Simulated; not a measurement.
## Ag and its substituted relatives

These are results of DFT PBE, scalar-relativistic, plane waves, PAW, not measurements. (420 eV cutoff, 18×18×18 k-mesh, Gaussian smearing of 0.10 eV, no spin polarisation)

Reference structure (relaxed):

```cif
data_structure
_symmetry_space_group_name_H-M 'Im-3m'
_symmetry_Int_Tables_number 229
_cell_length_a 3.3032
_cell_length_b 3.3032
_cell_length_c 3.3032
_cell_angle_alpha 90.000
_cell_angle_beta 90.000
_cell_angle_gamma 90.000
_cell_volume 36.04
loop_
_atom_site_label
_atom_site_type_symbol
_atom_site_symmetry_multiplicity
_atom_site_Wyckoff_symbol
_atom_site_fract_x
_atom_site_fract_y
_atom_site_fract_z
_atom_site_occupancy
Ag1 Ag 2 a 0.00000 0.00000 0.00000 1
```

Each substitution replaces an element on all its sites; cell and atoms are then relaxed within the symmetry of the start. The crystals needn't be the stable forms of their compositions. Lengths are those of the primitive cell. Mesh and smearing follow each crystal's size and gap, and all runs are without spin polarisation.

Energies of formation count from the elements' standard states in the same functional (gases as molecules, bromine and mercury as crystals, carbon as graphite, phosphorus as black phosphorus), at zero temperature and without zero-point motion.

Spin-orbit coupling is left out, which matters for the bands and energies of heavy elements.

```csv
change,formula,V (Å³/atom),a (Å),b (Å),c (Å),gap (eV),space group,ΔH_f (eV/atom)
none,Ag,18.02,2.861,2.861,2.861,metal,Im-3m (229),0.035
Ag→Li,Li,20.25,2.974,2.974,2.974,metal,Im-3m (229),-0.001
Ag→Au,Au,17.99,2.859,2.859,2.859,metal,Im-3m (229),0.018
Ag→Na,Na,36.88,3.632,3.632,3.632,metal,Im-3m (229),0.000
Ag→Cd,Cd,23.35,3.118,3.118,3.118,metal,Im-3m (229),0.052
Ag→Cu,Cu,12.01,2.499,2.499,2.499,metal,Im-3m (229),0.041
Ag→Tl,Tl,31.38,3.442,3.442,3.442,metal,Im-3m (229),0.003
```

Run times: 14 of the runs behind this needed 2.2 to 11 s of wall time each (median 6.6 s), on one thread of various AMD EPYC and Arm Neoverse processors (where recorded). Some hosts were shared, so the times are rough. The program was a development build.
